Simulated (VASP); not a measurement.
# LiBr (P6_3mc) in VASP: a series of runs, part 2 of 2

VASP 6.6.1. Earlier steps stand in the parts before.

## 3. Single point, PBEsol

Input file INCAR:

```
SYSTEM = LiBr
  PREC = Accurate
  ENCUT = 520
  EDIFF = 1E-6
  ISMEAR = 0
  SIGMA = 0.05
  LREAL = .False.
  LASPH = .True.
  NELM = 100
  ALGO = Fast
  ISIF = 2
  LWAVE = .False.
  LCHARG = .True.
  GGA = PS
  LELF = .True.
  LVHAR = .True.
  NBANDS = 18
```

Input file KPOINTS:

```
regular mesh
0
Gamma
  9 9 4
  0 0 0
```

Input file POSCAR:

```
LiBr
1.0
    4.3703259709      0.0000000000      0.0000000000
   -2.1851629855      3.7848133136      0.0000000000
    0.0000000000      0.0000000000      6.0060049975
Li Br
2 2
Direct
    0.6666666667      0.3333333333      0.8768752400
    0.3333333333      0.6666666667      0.3768752400
    0.6666666667      0.3333333333      0.4981227600
    0.3333333333      0.6666666667      0.9981227600
```

Potentials or basis: VASP PAW PBE potentials, release 64 (Li_sv, Br).

Run with:

```console
$ cat potpaw_PBE.64/Li_sv/POTCAR potpaw_PBE.64/Br/POTCAR > POTCAR
$ mpirun -np 1 vasp_std > vasp.out
```

OUTCAR:

```text
SYSTEM = LiBr
   PREC = Accurate
   ENCUT = 520
   EDIFF = 1E-6
   ISMEAR = 0
   LREAL = .False.
   LASPH = .True.
   NELM = 100
   ISIF = 2
   GGA = PS

 ion  position               nearest neighbor table
   1  0.667  0.333  0.877-   3 2.27   4 2.63   4 2.63   4 2.63
   2  0.333  0.667  0.377-   4 2.27   3 2.63   3 2.63   3 2.63
   3  0.667  0.333  0.498-   1 2.27   2 2.63   2 2.63   2 2.63
   4  0.333  0.667  0.998-   2 2.27   1 2.63   1 2.63   1 2.63

  LATTYP: Found a hexagonal cell.
 ALAT       =     4.3703259709
 C/A-ratio  =     1.3742693423

  Lattice vectors:

 A1 = (   4.3703259709,   0.0000000000,   0.0000000000)
 A2 = (  -2.1851629855,   3.7848133136,   0.0000000000)
 A3 = (   0.0000000000,   0.0000000000,   6.0060049975)

Analysis of symmetry for initial positions (statically):
=====================================================================
 Subroutine PRICEL returns:
 Original cell was already a primitive cell.

 Routine SETGRP: Setting up the symmetry group for a
 hexagonal supercell.

[... 174 lines left out ...]

 E-fermi :  -0.8204     XC(G=0):  -7.6478

 val. band max:       -1.1286607787   @ k =   0.0000   0.0000   0.0000
 cond. band min:       3.5370360989   @ k =   0.0000   0.0000   0.0000
 fundamental gap:      4.6656968776
 Fermi energy:        -0.8204068580

 k-point     1 :       0.0000    0.0000    0.0000
  band No.  band energies     occupation
      1     -44.2885      2.00000
      2     -44.2870      2.00000
      3     -14.1778      2.00000
      4     -13.7671      2.00000
      5      -3.5057      2.00000
      6      -1.9678      2.00000
[... 481 lines left out ...]
      5      -3.0383      2.00000
      6      -2.9018      2.00000
[... 10 lines left out ...]
     17       9.6915      0.00000
     18      10.0479      0.00000

 [... further k-points ...]

------------------------ aborting loop because EDIFF is reached ----------------------------------------

  FORCE on cell =-STRESS in cart. coord.  units (eV):
  Direction    XX          YY          ZZ          XY          YZ          ZX
  --------------------------------------------------------------------------------------
  -------------------------------------------------------------------------------------
  Total       -0.9829807     -0.9829807      3.3037636      0.0000000      0.0000000      0.0000000
  in kB      -15.8530043    -15.8530043     53.2813923      0.0000000      0.0000000      0.0000000
  external PRESSURE =       7.1917945 kB  Pullay stress =       0.0000000 kB

 VOLUME and BASIS-vectors are now :
 -----------------------------------------------------------------------------
  energy-cutoff  :      520.00
  volume of cell :       99.34
      direct lattice vectors                 reciprocal lattice vectors
     4.370325971  0.000000000  0.000000000     0.228815884  0.132106912  0.000000000
    -2.185162985  3.784813314  0.000000000     0.000000000  0.264213824  0.000000000
     0.000000000  0.000000000  6.006004997     0.000000000  0.000000000  0.166500028

 POSITION                                       TOTAL-FORCE (eV/Angst)
 -----------------------------------------------------------------------------------
      2.18516      1.26160      5.26652        -0.000000      0.000000      0.752934
     -0.00000      2.52321      2.26351         0.000000     -0.000000      0.752934
      2.18516      1.26160      2.99173        -0.000000      0.000000     -0.752934
     -0.00000      2.52321      5.99473         0.000000      0.000000     -0.752934
 -----------------------------------------------------------------------------------
    total drift:                                0.000000     -0.000000     -0.000801

  FREE ENERGIE OF THE ION-ELECTRON SYSTEM (eV)
  ---------------------------------------------------
  free  energy   TOTEN  =       -13.6055263889 eV

  energy  without entropy=      -13.6055263889  energy(sigma->0) =      -13.60552639
```

OSZICAR:

```text
N       E                     dE             d eps       ncg     rms          rms(c)
DAV:   1     0.125947596844E+03    0.12595E+03   -0.83996E+03  1296   0.102E+03
DAV:   2     0.179262992964E+01   -0.12415E+03   -0.11959E+03  1608   0.220E+02
DAV:   3    -0.132754295450E+02   -0.15068E+02   -0.14989E+02  2242   0.648E+01
DAV:   4    -0.137526202536E+02   -0.47719E+00   -0.47553E+00  1858   0.130E+01
[... 12 lines left out ...]
RMM:  17    -0.136055273557E+02   -0.12843E-05   -0.65550E-06  1661   0.144E-02    0.433E-03
RMM:  18    -0.136055298966E+02   -0.25410E-05   -0.44395E-06  1794   0.123E-02    0.892E-03
RMM:  19    -0.136055283688E+02    0.15278E-05   -0.16484E-06  1568   0.927E-03    0.497E-03
RMM:  20    -0.136055272443E+02    0.11245E-05   -0.15076E-06  1497   0.847E-03    0.188E-03
RMM:  21    -0.136055263889E+02    0.85546E-06   -0.18472E-06  1464   0.758E-03
   1 F= -.13605526E+02 E0= -.13605526E+02  d E =-.271083E-20
```

stdout:

```text
POSCAR found type information on POSCAR LiBr
 POSCAR found :  2 types and       4 ions
 scaLAPACK will be used
 -----------------------------------------------------------------------------
|                                                                             |
|                                                                             |
|     You enforced a specific xc type in the INCAR file but a different       |
|     I HOPE YOU KNOW WHAT YOU ARE DOING!                                     |
|                                                                             |
 -----------------------------------------------------------------------------

 LDA part: xc-table for (Slater+PW92), standard interpolation
 POSCAR, INCAR and KPOINTS ok, starting setup
 FFT: planning ... GRIDC
 FFT: planning ... GRID_SOFT
 FFT: planning ... GRID
 WAVECAR not read
 entering main loop
WARNING in EDDRMM: call to ZHEGV failed, returncode =   6  3     17
WARNING in EDDRMM: call to ZHEGV failed, returncode =   6  3     14
WARNING in EDDRMM: call to ZHEGV failed, returncode =   6  3     12
```

Wall time 91 s (1 thread of Intel Xeon Platinum 8488C (Sapphire Rapids), shared host); peak memory 0.25 GiB.

Results:

| Property | Result |
| --- | --- |
| Free energy | -13.6055 eV |
| Largest force | 0.753 eV/Å |
| Band gap on the k mesh | 4.67 eV, direct |

Forces on the atoms (eV/Å):
```
Li   0.000  0.000  0.753
Li   0.000  0.000  0.753
Br   0.000  0.000 -0.753
Br   0.000  0.000 -0.753
```

Caveat: the cutoff is under 1.25 times the usual one of these potentials, so pressure, stress and relaxed cells hold a basis-set (Pulay) error; the PAW data sets were made with another functional, which shifts forces and pressure a little; an odd mesh through Γ misses points on the zone boundary, where band edges often lie. PBEsol gaps usually lie below the measured ones, often by a third to a half.

## 4. Single point, PBEsol

Input file INCAR:

```
SYSTEM = LiBr
  ALGO = Fast
  EDIFF = 1E-6
  ENCUT = 520
  GGA = PS
  ISIF = 2
  ISMEAR = 0
  LASPH = .TRUE.
  LCHARG = .FALSE.
  LREAL = .FALSE.
  LWAVE = .FALSE.
  NBANDS = 18
  NELM = 100
  PREC = Accurate
  SIGMA = 0.05
```

Input file KPOINTS:

```
k-points
0
G
  9 9 4
  0 0 0
```

Input file POSCAR:

```
LiBr
1.0
    4.4595408241      0.0000000000      0.0000000000
   -2.2297704120      3.8620756429      0.0000000000
    0.0000000000      0.0000000000      5.7681037506
Li Br
2 2
Direct
    0.6666666667      0.3333333333      0.8768752400
    0.3333333333      0.6666666667      0.3768752400
    0.6666666667      0.3333333333      0.4981227600
    0.3333333333      0.6666666667      0.9981227600
```

Run with:

```console
$ cat potpaw_PBE.64/Li_sv/POTCAR potpaw_PBE.64/Br/POTCAR > POTCAR
$ mpirun -np 1 vasp_std > vasp.out
```

Wall time 74 s (1 thread of Intel Xeon Platinum 8488C (Sapphire Rapids), shared host); peak memory 0.26 GiB.

Results (log left out):

* Free energy: -13.3869 eV
* Largest force: 1.270 eV/Å
* Band gap on the k mesh: 4.66 eV, direct

Forces on the atoms (eV/Å):
```
Li   0.000  0.000  1.270
Li   0.000  0.000  1.270
Br   0.000  0.000 -1.270
Br   0.000  0.000 -1.270
```

Levels at points of the mesh, in eV from the valence-band top:
```
           k point  band 6  band 7  band 8  band 9  band 10  band 11  band 12  band 13  band 14  band 15
(0.00, 0.00, 0.00)   -0.94   -0.94   -0.18   -0.18     0.00     4.66     6.59     7.90     7.90     9.39
(0.00, 0.00, 0.50)   -1.29   -0.58   -0.58   -0.58    -0.58     6.02     6.02     8.01     8.01     8.01
```

Caveat: the cutoff is under 1.25 times the usual one of these potentials, so pressure, stress and relaxed cells hold a basis-set (Pulay) error; the PAW data sets were made with another functional, which shifts forces and pressure a little; an odd mesh through Γ misses points on the zone boundary, where band edges often lie.
